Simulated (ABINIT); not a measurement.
TlBi2:

```
Bi Tl
1.0
     5.70866    0.00000    0.00000
    -2.85433    4.94385    0.00000
     0.00000    0.00000    3.39376
Bi Tl
2 1
Direct
  0.33333 0.66667 0.50000
  0.66667 0.33333 0.50000
  0.00000 0.00000 0.00000
```

The cell is a database's computed one.

* Program: ABINIT 10.8.3 (patched build)
* Task: relaxation of cell and atoms
* Functional: LDA
* Potentials or basis: JTH PAW LDA v2.0
* Cutoff: 816 eV
* k mesh: 4 × 4 × 6
* Occupations: fermi-dirac, width 0.05 eV
* Spin: no spin polarisation

At the start: pressure -2.9 GPa; volume 31.93 Å³/atom.

Q: How do energy, volume and symmetry change on relaxing?

A: Over 9 steps the energy falls by 19.9 meV/atom and the volume is 29.91 Å³/atom (-6.3 %); space group P6/mmm (No. 191, to 0.05 Å).

Step by step:
| step | energy change (eV) | largest force (eV/Å) | pressure (GPa) | volume (Å³) |
| --- | --- | --- | --- | --- |
| 1 | 0.0000 | 0.0000 | -2.86 | 95.78 |
| 2 | -0.0142 | 0.0000 | -2.54 | 94.95 |
| 3 | -0.0577 | 0.0000 | 0.45 | 88.92 |
| 4 | -0.0588 | 0.0000 | -0.02 | 89.73 |
| 5 | -0.0589 | 0.0000 | 0.01 | 89.68 |
| 6 | -0.0593 | 0.0000 | 0.14 | 89.47 |
| 7 | -0.0595 | 0.0000 | 0.14 | 89.49 |
| 8 | -0.0596 | 0.0000 | 0.05 | 89.65 |
| 9 | -0.0597 | 0.0000 | 0.00 | 89.73 |

Final structure:
```
CELL_PARAMETERS angstrom
5.55787 0.00000 0.00000
-2.77893 4.81325 0.00000
0.00000 0.00000 3.35420
ATOMIC_POSITIONS crystal
Bi 0.33333 0.66667 0.50000
Bi 0.66667 0.33333 0.50000
Tl 0.00000 0.00000 0.00000
```

Cost: the LDA cell relaxation behind this (3 atoms in its input) took 16 min (wall time) on one thread of Arm Neoverse V1. The command was `abinit run.abi > log 2>&1`. The host was shared, so the time is rough.
